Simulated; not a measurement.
## SiO2, a database entry at a rescaled volume

```yaml
crystal:
  lattice:
    - [4.79422, 0.00000, 0.00000]
    - [-2.39711, 4.15191, 0.00000]
    - [0.00000, 0.00000, 5.32847]
  atoms:
    - { symbol: O, position: [0.40900, 0.29500, 0.76700] }
    - { symbol: O, position: [0.70500, 0.11400, 0.43367] }
    - { symbol: O, position: [0.88600, 0.59100, 0.10033] }
    - { symbol: O, position: [0.29500, 0.40900, 0.23300] }
    - { symbol: O, position: [0.11400, 0.70500, 0.56633] }
    - { symbol: O, position: [0.59100, 0.88600, 0.89967] }
    - { symbol: Si, position: [0.45600, 0.00000, 0.66670] }
    - { symbol: Si, position: [0.00000, 0.45600, 0.33337] }
    - { symbol: Si, position: [0.54400, 0.54400, 0.00003] }
```

The numbers come from plane-wave PAW DFT: r2SCAN, no spin polarisation, 500 eV, 6×6×5 Γ-centred k points, fermi-dirac occupations (width 0.1 eV). Nothing was relaxed.

Q: Which element gives electrons and which takes them?

A: Bader charges in e: Si +3.36, O -1.68. In the mean Si gives up most and O takes most.

Q: What does the stress say?

A: The pressure is -0.6 GPa (compression positive), so with the atoms held at these fractions the cell would first shrink. The principal stresses -1.4, -1.4, 1.0 GPa differ, so its shape would change too.

Q: What is the character of the valence top and the conduction bottom?

A: Within 0.7 eV of the edges, the states project mainly on O p (97 %) below the gap and on Si s (49 %) and O s (23 %) above it.

Q: What is the band gap?

A: The gap is 6.74 eV, indirect (the least direct gap found is 6.91 eV). A semilocal functional usually gives too small a gap.

Q: Where is the largest force?

A: The largest is on O1 (and as large on other atoms): 0.59 eV/Å, components (0.29, -0.50, -0.10). It makes 131° with the line to a nearest neighbour, Si9 at 1.62 Å.

Origin: a database entry at a rescaled volume.

Cost: the run behind this (9 atoms in its input) took 2.3 min on one thread (processor not recorded). The program was a development build.
